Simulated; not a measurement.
# CaAs2Pd2 (I4/mmm): notebook

Aim: see how the results for CaAs2Pd2 move with the level of theory and the settings. Levels: PBEsol, RPBE. Tasks: relaxation of cell and atoms.

Everything below comes from runs of the program. Logs are shortened: lines on timing, memory, paths and dates and some standing lists are left out, and cuts for length are marked.

## 1. The structure

The structure is tetragonal, space group I4/mmm (No. 139). Conventional cell: a = 4.310 Å, b = 4.310 Å, c = 10.227 Å, α = 90.00°, β = 90.00°, γ = 90.00°. Pd (site symmetry -4m2) has 4 As at 2.53 Å as nearest neighbours. As (site symmetry 4mm) has 1 As at 2.46 Å and 4 Pd at 2.53 Å as nearest neighbours. Around Ca (site symmetry 4/mmm) lie 8 As at 3.29 Å and 8 Pd at 3.34 Å.

The cell is a database's computed one.

## 2. Relaxation of cell and atoms, PBEsol

Input file input.yaml:

```yaml
crystal:
  lattice:
    - [-2.1548951894, 2.1548951894, 5.1133625126]
    - [2.1548951894, -2.1548951894, 5.1133625126]
    - [2.1548951894, 2.1548951894, -5.1133625126]
  atoms:
    - { symbol: Pd, position: [0.25, 0.75, 0.5] }
    - { symbol: Pd, position: [0.75, 0.25, 0.5] }
    - { symbol: As, position: [0.62025268, 0.62025268, 0.0] }
    - { symbol: As, position: [0.37974732, 0.37974732, 0.0] }
    - { symbol: Ca, position: [0.0, 0.0, 0.0] }
hamiltonian:
  xc: pbesol
  pseudopotentials: { kind: paw }
kpoints:
  mp_grid: { grid: [9, 9, 9] }
scf:
  occupations: { method: fermi_dirac, width: 0.05 }
output:
  forces: true
  stress: true
  write_density: true
  write_potential: true
  elf: true
  volumetric_format: npy
relax:
  f_tol: 0.01
  max_steps: 40
  cell: { stress_tol: 0.05 }
```

Potentials or basis: built-in PAW.

On the command line:

```bash
$ dft run input.yaml --threads 2 --pin off --max-ram 5632MiB --backend cpu --events-out ev --progress --plain --runs-dir out
```

Standard output:

```text
Warning: RAYON_NUM_THREADS=2 ignored (pool sized by the plan → 2); use --threads N
Engine: dft, x86_64-unknown-linux-gnu
Pseudopotentials: kind: paw
Pseudopotential: Pd, paw, valence charge 18, recommended cutoff 420 eV (normal), Pd.paw
Pseudopotential: As, paw, valence charge 15, recommended cutoff 420 eV (normal), As.paw
Pseudopotential: Ca, paw, valence charge 10, recommended cutoff 420 eV (normal), Ca.paw
Functional definition: PBEsol
  exchange = pbesol_x
  correlation = pbesol_c
Crystal: 5 atoms, lattice volume = 94.977 Å³
Basis set: ecut = 420 eV, 1857 PW (Γ), exchange–correlation on 80×80×80 points (8 copies of the dense FFT grid, shifted against one another)
Bands: 46, of which v1, the nominal top of the filled ones, is band 38 counted from 1 (37 counted from 0)
Symmetry: 16 space group operations
Space group: I4/mmm (ITA 139), of the structure as read, at distance tolerance 4.6e-5 Å
k-points: 75 of 729
Non-local potential: Pd, projectors of the file, l = 0: 2, l = 1: 2, l = 2: 2, l = 3: 1
Non-local potential: As, projectors of the file, l = 0: 2, l = 1: 2, l = 2: 3, l = 3: 1
Non-local potential: Ca, projectors of the file, l = 0: 3, l = 1: 2, l = 2: 2
PAW form: soft (Blöchl's): semilocal exchange-correlation on the pseudo side does not see the compensation charge
PAW frozen core: Pd, regenerated for the run's functional, and the local potential with it (the file was generated under x = pbe(κ = 0.804, μ = 0.2195149727645171), c = pbe(β = 0.06672455060314922))
PAW frozen core: As, regenerated for the run's functional, and the local potential with it (the file was generated under x = pbe(κ = 0.804, μ = 0.2195149727645171), c = pbe(β = 0.06672455060314922))
PAW frozen core: Ca, regenerated for the run's functional, and the local potential with it (the file was generated under x = pbe(κ = 0.804, μ = 0.2195149727645171), c = pbe(β = 0.06672455060314922))
PAW one-centre angular grid: Pd, 590 points (default); XC on 64 Gauss nodes
PAW one-centre angular grid: As, 590 points (default); XC on 64 Gauss nodes
PAW one-centre angular grid: Ca, 110 points (default); XC on 64 Gauss nodes
Initial density: superposition of atomic densities (neutral atoms: chi_scale 0, normalization atom), corrected by the library's trained network
Initial wavefunctions: pseudopotential atomic-orbital guess
Functional: x = pbesol(κ = 0.804, μ = 0.12345679012345678), c = pbesol(β = 0.046)
SCF iter   1: F=—  HF=-25236.894871 eV  |F-HF|=—  |Δ(HF+E_count)|=         —  Δρ=5.98e-3  dr2=3.42e-2  ethr=1.77e-3  ⟨swp⟩=6.8  Hψ=13761  notcnv=0  defer=18
preconditioner: auto → Kerker (q_TF=auto, 2.629 Å⁻¹)  [metal: Δε(μ)=0.015 eV  Ē_g=10.295 eV  σ=0.050 eV  W_gap=0.07  n_scr=32 (ndim 8)  ℏωp=23.5 eV  f_vac=0.000  D(μ)=2.42/eV (n_scr^D=14)]
SCF iter   2: F=—  HF=-25236.887861 eV  |F-HF|=—  |Δ(HF+E_count)|=   7.01e-3  Δρ=2.42e-3  dr2=6.60e-3  ethr=4.50e-5  ⟨swp⟩=2.3  Hψ=5829  notcnv=0  defer=153
SCF iter   3: F=—  HF=-25236.886619 eV  |F-HF|=—  |Δ(HF+E_count)|=   1.24e-3  Δρ=6.61e-4  dr2=5.37e-4  ethr=8.68e-6  ⟨swp⟩=2.0  Hψ=4207  notcnv=0  defer=153
SCF iter   4: F=—  HF=-25236.886554 eV  |F-HF|=—  |Δ(HF+E_count)|=   6.47e-5  Δρ=2.43e-4  dr2=1.20e-4  ethr=7.06e-7  ⟨swp⟩=3.0  Hψ=6292  notcnv=0  defer=153
SCF iter   5: F=—  HF=-25236.886530 eV  |F-HF|=—  |Δ(HF+E_count)|=   2.49e-5  Δρ=1.00e-4  dr2=2.21e-5  ethr=1.58e-7  ⟨swp⟩=2.1  Hψ=5472  notcnv=0  defer=153
SCF iter   6: F=—  HF=-25236.886532 eV  |F-HF|=—  |Δ(HF+E_count)|=   2.09e-6  Δρ=3.55e-5  dr2=2.25e-6  ethr=2.91e-8  ⟨swp⟩=2.2  Hψ=4839  notcnv=0  defer=153
SCF iter   7: F=—  HF=-25236.886531 eV  |F-HF|=—  |Δ(HF+E_count)|=   6.83e-7  Δρ=1.48e-5  dr2=7.74e-7  ethr=2.95e-9  ⟨swp⟩=2.0  Hψ=5426  notcnv=0  defer=153
SCF iter   8: F=-25236.886531 eV  HF=-25236.886531 eV  |F-HF|=6.31e-8  |Δ(HF+E_count)|=   1.71e-7  Δρ=4.86e-6  dr2=7.82e-8  ethr=1.32e-10  ⟨swp⟩=6.1  Hψ=20399  notcnv=0
SCF 1 converged in 8 iterations: F = -25236.886531 eV  dr2 = 7.82e-8
relax step   1: F+E_penalty+E_count = -25236.88653072 eV  Δ(F+E_penalty+E_count) = +0.000e0 eV  max|allowed force component| = 2.418e-1 eV/Å  Δτ_max = 0.0000 Å  P = -2.665 GPa  Ω = 94.977 Å³  (8 SCF iters, dr2 threshold 1.00e-7 eV, accepted)
Crystal: 5 atoms, lattice volume = 92.118 Å³
Basis set: ecut = 420 eV, 1793 PW (Γ), exchange–correlation on 80×80×80 points (8 copies of the dense FFT grid, shifted against one another)
Initial density: handed on by an earlier stage of this run
Initial wavefunctions: those handed on with the density
iter 1 solved again at ethr=1.16e-4 eV; its pass at ethr=3.10e-3 eV (dr2=8.82e-2 eV) is discarded
SCF iter   1: F=—  HF=-25236.925074 eV  |F-HF|=—  |Δ(HF+E_count)|=         —  Δρ=6.26e-3  dr2=8.88e-2  ethr=1.16e-4  ⟨swp⟩=1.5  Hψ=15194  notcnv=0
[... 23 lines left out ...]
preconditioner: auto → Kerker (q_TF=auto, 2.640 Å⁻¹)  [metal: Δε(μ)=0.014 eV  Ē_g=10.468 eV  σ=0.050 eV  W_gap=0.07  n_scr=32 (ndim 8)  ℏωp=23.8 eV  f_vac=0.000  D(μ)=2.35/eV (n_scr^D=14)]
SCF iter   2: F=—  HF=-25236.908905 eV  |F-HF|=—  |Δ(HF+E_count)|=   7.46e-7  Δρ=5.18e-5  dr2=1.30e-6  ethr=4.82e-9  ⟨swp⟩=1.0  Hψ=3450  notcnv=0
SCF iter   3: F=—  HF=-25236.908905 eV  |F-HF|=—  |Δ(HF+E_count)|=   2.07e-7  Δρ=9.59e-6  dr2=1.14e-7  ethr=1.72e-9  ⟨swp⟩=2.0  Hψ=5765  notcnv=0
SCF iter   4: F=—  HF=-25236.908905 eV  |F-HF|=—  |Δ(HF+E_count)|=   1.95e-8  Δρ=4.22e-6  dr2=2.57e-8  ethr=1.50e-10  ⟨swp⟩=2.4  Hψ=5735  notcnv=0
iter 5 did not close the SCF: its close was put off for the readings that it lacked (scf_convergence_deferred on its scf_iter line)
SCF iter   5: F=-25236.908905 eV  HF=-25236.908905 eV  |F-HF|=3.59e-9  |Δ(HF+E_count)|=   3.32e-9  Δρ=1.70e-6  dr2=4.63e-9  ethr=3.38e-11  ⟨swp⟩=2.0  Hψ=5609  notcnv=0
SCF iter   6: F=-25236.908905 eV  HF=-25236.908905 eV  |F-HF|=2.15e-10  |Δ(HF+E_count)|=   1.07e-9  Δρ=6.66e-7  dr2=5.66e-10  ethr=6.10e-12  ⟨swp⟩=4.3  Hψ=17740  notcnv=0
SCF 4 converged in 6 iterations: F = -25236.908905 eV  dr2 = 5.66e-10
relax step   4: F+E_penalty+E_count = -25236.90890477 eV  Δ(F+E_penalty+E_count) = -4.279e-5 eV  max|allowed force component| = 4.444e-3 eV/Å  Δτ_max = 0.0009 Å  P = -0.013 GPa  Ω = 92.626 Å³  energy of the carried Pulay correction = +3.949e-4 eV  (6 SCF iters, dr2 threshold 2.18e-8 eV, accepted)
Initial wavefunctions: pseudopotential atomic-orbital guess (no wavefunctions were taken with the density)
iter 1 solved again at ethr=9.32e-7 eV; its pass at ethr=3.10e-3 eV (dr2=7.08e-4 eV) is discarded
SCF iter   1: F=—  HF=-25236.908496 eV  |F-HF|=—  |Δ(HF+E_count)|=         —  Δρ=3.08e-5  dr2=1.64e-7  ethr=9.32e-7  ⟨swp⟩=2.8  Hψ=21508  notcnv=0
eigensolver tolerance schedule: the retry pair's looser diagonalisation over-reported the residual by 4305.21 of it (diagonalisation noise at an unbounded share of the residual, at the tolerance the schedule requests for it); recorded, not acted on — ethr = c·dr2/N_el stays at c = 1.0e-1
SCF iter   2: F=—  HF=-25236.908492 eV  |F-HF|=—  |Δ(HF+E_count)|=   4.12e-6  Δρ=1.65e-5  dr2=6.46e-8  ethr=2.16e-10  ⟨swp⟩=2.7  Hψ=6528  notcnv=0
SCF iter   3: F=—  HF=-25236.908492 eV  |F-HF|=—  |Δ(HF+E_count)|=   1.23e-8  Δρ=5.56e-6  dr2=1.05e-8  ethr=8.49e-11  ⟨swp⟩=2.0  Hψ=6302  notcnv=0
SCF iter   4: F=—  HF=-25236.908492 eV  |F-HF|=—  |Δ(HF+E_count)|=   1.41e-9  Δρ=8.61e-7  dr2=5.33e-10  ethr=1.38e-11  ⟨swp⟩=2.0  Hψ=5476  notcnv=0
SCF iter   5: F=—  HF=-25236.908492 eV  |F-HF|=—  |Δ(HF+E_count)|=  1.56e-10  Δρ=3.45e-7  dr2=9.74e-11  ethr=1.00e-12  ⟨swp⟩=2.0  Hψ=4200  notcnv=0
SCF iter   6: F=-25236.908492 eV  HF=-25236.908492 eV  |F-HF|=0.00e0  |Δ(HF+E_count)|=  2.55e-11  Δρ=4.63e-8  dr2=3.41e-12  ethr=1.00e-12  ⟨swp⟩=5.0  Hψ=13607  notcnv=0
SCF 5 converged in 6 iterations: F = -25236.908492 eV  dr2 = 3.41e-12
relax step   5: F+E_penalty+E_count = -25236.90849190 eV  Δ(F+E_penalty+E_count) = +4.129e-4 eV  max|allowed force component| = 4.369e-3 eV/Å  Δτ_max = 0.0000 Å  P = -0.010 GPa  Ω = 92.626 Å³  stress off target by 3.27e-2 GPa  SCF on the basis re-selected at this cell (its energy is not comparable with the rows above)  (6 SCF iters)
basis re-selected at this cell: Δ(F+E_penalty+E_count) = +4.129e-4 eV, ΔP = +0.003 GPa vs the last step (what re-selecting the basis moved, of the pressure what is left beyond the Pulay correction that the steps carried, after the strain that the cell walked since its last selection, with what the two solves' SCF thresholds leave and, on support functions, any second-order correction that the steps lacked; it is no measure of the basis error at this ecutwfc). This SCF's stress stands 3.27e-2 GPa from its target on what of the cell is left free (relax.cell.stress_tol is 5.00e-2 GPa) and its largest allowed force component is 4.37e-3 eV/Å (relax.f_tol is 1.00e-2 eV/Å): within both
SCF converged after 6 iterations
Free energy (F): -25236.908492 eV
Harris-Foulkes:  -25236.908492 eV  (|F-HF|=0.00e0)
Internal energy: -25236.890027 eV  (E = F + TS)
E sigma→0 (E₀):  -25236.899260 eV
Entropy (-TS):   -0.018464 eV (-3.693 meV/atom)
Fermi energy:    14.078534 eV
--- Per-component energies (eV) ---
  E_band       = -951.454776
  E_kinetic    = 1517.443551
  E_local      = -8903.270942  (includes V_loc(G=0)·N_el)
  E_nonlocal   = -830.301031
  E_hartree    = 4143.986196
  E_xc         = -631.028105
  E_vxc        = -754.603262  (∫ρ·V_xc dr)
  E_paw        = -11796.713213  (= ΣΔE_a)
  E_vpaw       = -268.696056  (= ΣTr[D̂ρ^β])
  E_aug_tail   = 0.000444  (compensation charges beyond the density's cutoff)
  E_ewald      = -8739.663628
  E_core_change = 2.656700  (= ΣΔE_core)
  E_smearing   = -0.018464  (= −TS)
  E_closure    = 0.000000  (closes the sum)
  Σ components = -25236.908492   (vs F -25236.908492, Δ=0.00e0)
--- Forces (eV/Å), atoms counted from 1 ---
  atom   1  Pd    -0.00000000     0.00000000    -0.00000000
  atom   2  Pd     0.00000000     0.00000000     0.00000000
  atom   3  As    -0.00000000     0.00000000     0.00436877
  atom   4  As     0.00000000     0.00000000    -0.00436877
  atom   5  Ca    -0.00000000     0.00000000    -0.00000000
  max |Σ_I F_I| component: 3.77e-17 eV/Å
--- Stress (GPa, compression-positive) ---
        0.001161      -0.000000       0.000000
       -0.000000       0.001161      -0.000000
        0.000000       0.000000      -0.032744
  P = ⅓ Tr σ = -0.0101 GPa (-0.101 kbar)
--- Band table (eV; the first three rows and the last of 75) ---
  k-point 0: bands = ["-70.5777", "-70.5675", "-36.3907", "-36.3907", "-36.3710", "-36.3556", "-36.3165", "-36.3165", "-26.8077", "-22.1058", "-22.0468", "-22.0468", "-22.0067", "-22.0067", "-21.9877", "-21.9716", "-21.9690", "-21.9662", "-21.9611", "-7.9183", "-7.9183", "-7.9031", "0.7411", "3.5060", "7.3416", "8.8212", "8.8212", "9.5557", "10.0482", "10.5537", "10.5537", "11.4074", "11.4249", "11.7970", "12.6728", "12.6728", "12.7402", "14.5637", "14.5637", "14.8119", "15.7125", "17.4996", "17.9360", "18.1573", "18.4346", "19.0661"]
  k-point 1: bands = ["-70.5771", "-70.5681", "-36.3917", "-36.3812", "-36.3701", "-36.3565", "-36.3263", "-36.3157", "-26.8073", "-22.1058", "-22.0470", "-22.0469", "-22.0070", "-22.0069", "-21.9877", "-21.9716", "-21.9688", "-21.9662", "-21.9611", "-7.9242", "-7.9221", "-7.9023", "0.8449", "3.5163", "7.4866", "8.6199", "8.9067", "9.6940", "9.9116", "10.3831", "10.8562", "11.3386", "11.3642", "11.6403", "11.8690", "12.4966", "13.2252", "13.7330", "14.1255", "15.9219", "16.2165", "17.6967", "17.8057", "18.2520", "18.8824", "19.2760"]
  k-point 2: bands = ["-70.5756", "-70.5696", "-36.3944", "-36.3676", "-36.3586", "-36.3573", "-36.3510", "-36.3136", "-26.8064", "-22.1057", "-22.0476", "-22.0471", "-22.0076", "-22.0071", "-21.9877", "-21.9716", "-21.9683", "-21.9661", "-21.9612", "-7.9369", "-7.9317", "-7.9001", "1.0957", "3.5453", "7.7362", "8.4500", "9.1271", "9.7124", "9.8228", "9.9963", "11.1284", "11.1504", "11.3237", "11.3980", "11.4063", "12.0295", "13.0148", "13.3703", "13.6866", "16.7701", "17.2715", "17.4376", "18.0082", "18.0969", "18.7248", "18.9991"]
  k-point 74: bands = ["-70.5774", "-70.5678", "-36.3886", "-36.3884", "-36.3706", "-36.3560", "-36.3189", "-36.3188", "-26.8073", "-22.1057", "-22.0468", "-22.0466", "-22.0071", "-22.0069", "-21.9879", "-21.9733", "-21.9673", "-21.9654", "-21.9619", "-7.9233", "-7.9172", "-7.9098", "1.3335", "2.5378", "7.8024", "9.0988", "9.1324", "9.6464", "9.8238", "9.9241", "9.9519", "11.0149", "11.7144", "11.9615", "12.1286", "12.9234", "13.8309", "14.6752", "15.6606", "16.3303", "16.5226", "16.6786", "17.2873", "17.3597", "17.9032", "18.0354"]
--- Relaxed structure (4 steps of the walk, 4 accepted, 1 SCFs on fresh bases) ---
  F+E_penalty+E_count = -25236.90849190 eV   max|allowed force component| = 4.369e-3 eV/Å   (the final SCF, on the basis selected at the relaxed cell)
  cell:  # Å, volume = 92.6256 Å³
    - [-2.1381353198003956, 2.1381353198003956, 5.065247154967828]
    - [2.1381353198003956, -2.1381353198003956, 5.065247154967828]
    - [2.1381353198003956, 2.1381353198003956, -5.065247154967828]
  atoms:
    - { symbol: Pd, position: [0.24999999999999994, 0.75, 0.4999999999999999] }
    - { symbol: Pd, position: [0.75, 0.24999999999999994, 0.4999999999999999] }
    - { symbol: As, position: [0.6209869204728693, 0.6209869204728693, -9.415424179607307e-35] }
    - { symbol: As, position: [0.37901307952713065, 0.37901307952713065, -1.7951680144866393e-34] }
    - { symbol: Ca, position: [1.484231792425668e-20, 1.4842317924256647e-20, -9.454161758393327e-35] }
```

Run time: 17 s. Hardware: 2 threads of AMD EPYC 9R45 (Zen 5), shared host; peak memory 0.65 GiB.

What came out:

```yaml
Free_energy: -25236.9085 eV
Relaxed_volume: 18.53 Å³/atom
Relaxed_cell: a = 5.899 Å, b = 5.899 Å, c = 5.899 Å, α = 137.50°, β = 137.50°, γ = 61.67°
Space_group_after_relaxing_to_0.05_Å: I4/mmm (No. 139)
Energy_gained_by_relaxing: 4.4 meV/atom
Ionic_steps: 5
Pressure_after_relaxing: 0.0 GPa
Largest_force_after_relaxing: 0.004 eV/Å
Band_gap_on_the_k_mesh: none (metal or under the smearing width)
```

Forces in eV/Å, atoms in the order of the input:
```
Pd   0.000  0.000  0.000
Pd   0.000  0.000  0.000
As   0.000  0.000  0.004
As   0.000  0.000 -0.004
Ca   0.000  0.000  0.000
```

Step by step:
```csv
step,energy change (eV),largest force (eV/Å),volume (Å³)
1,0.0000,0.2418,94.98
2,-0.0214,0.0428,92.12
3,-0.0223,0.0086,92.63
4,-0.0224,0.0044,92.63
5,-0.0220,0.0044,92.63
```

Final structure:
```cif
data_structure
_symmetry_space_group_name_H-M 'P 1'
_symmetry_Int_Tables_number 1
_cell_length_a 5.8992
_cell_length_b 5.8992
_cell_length_c 5.8992
_cell_angle_alpha 137.499
_cell_angle_beta 137.499
_cell_angle_gamma 61.672
_cell_volume 92.63
loop_
_atom_site_label
_atom_site_type_symbol
_atom_site_fract_x
_atom_site_fract_y
_atom_site_fract_z
_atom_site_occupancy
Pd1 Pd 0.25000 0.75000 0.50000 1
Pd2 Pd 0.75000 0.25000 0.50000 1
As1 As 0.62099 0.62099 0.00000 1
As2 As 0.37901 0.37901 0.00000 1
Ca1 Ca 0.00000 0.00000 0.00000 1
```

Levels at points of the mesh, in eV from the Fermi level:
| k point | band 36 | band 37 | band 38 | band 39 | band 40 | band 41 |
| --- | --- | --- | --- | --- | --- | --- |
| (0.00, 0.00, 0.00) | -1.41 | -1.34 | 0.49 | 0.49 | 0.73 | 1.63 |

Caveat: the plane-wave basis is chosen anew once the cell has moved, so the energies of steps on either side of that aren't comparable; the PAW data sets come from PBE, with cores solved anew for the run's functional, which leaves a small shift of forces and pressure.

## 3. Relaxation of cell and atoms, RPBE

Changes to input.yaml since step 2:

```diff
@@ -12,3 +12,3 @@
 hamiltonian:
-  xc: pbesol
+  xc: rpbe
   pseudopotentials: { kind: paw }
@@ -21,6 +21,2 @@
   stress: true
-  write_density: true
-  write_potential: true
-  elf: true
-  volumetric_format: npy
 relax:
```

Potentials or basis: built-in PAW.

On the command line:

```bash
$ dft run input.yaml --threads 2 --pin off --max-ram 5632MiB --backend cpu --events-out ev --progress --plain --runs-dir out
```

Run time: 15 s. Hardware: 2 threads of AMD EPYC 9R45 (Zen 5), shared host; peak memory 0.67 GiB.

It converged, with:

- Free energy: -25509.9061 eV
- Relaxed volume: 20.02 Å³/atom
- Relaxed cell: a = 6.034 Å, b = 6.034 Å, c = 6.034 Å, α = 137.22°, β = 137.22°, γ = 62.10°
- Space group after relaxing (to 0.05 Å): I4/mmm (No. 139)
- Energy gained by relaxing: 14.3 meV/atom
- Ionic steps: 5
- Pressure after relaxing: 0.0 GPa
- Largest force after relaxing: 0.004 eV/Å

Forces in eV/Å, atoms in the order of the input:
```
Pd   0.000  0.000  0.000
Pd   0.000  0.000  0.000
As   0.000  0.000  0.004
As   0.000  0.000 -0.004
Ca   0.000  0.000  0.000
```

The path:
| step | energy change (eV) | largest force (eV/Å) | volume (Å³) |
| --- | --- | --- | --- |
| 1 | 0.0000 | 0.1069 | 94.98 |
| 2 | -0.0689 | 0.1257 | 100.50 |
| 3 | -0.0704 | 0.0418 | 100.13 |
| 4 | -0.0705 | 0.0035 | 100.12 |
| 5 | -0.0716 | 0.0037 | 100.12 |

Final structure:
```xyz
5
Lattice="-2.2004 2.2004 5.1692 2.2004 -2.2004 5.1692 2.2004 2.2004 -5.1692" Properties=species:S:1:pos:R:3 pbc="T T T"
Pd    2.2004    0.0000    2.5846
Pd    0.0000    2.2004    2.5846
As    0.0000    0.0000    6.4280
As    0.0000    0.0000    3.9105
Ca    0.0000    0.0000    0.0000
```

Caveat: the plane-wave basis is chosen anew once the cell has moved, so the energies of steps on either side of that aren't comparable; the PAW data sets come from PBE, with cores solved anew for the run's functional, which leaves a small shift of forces and pressure.
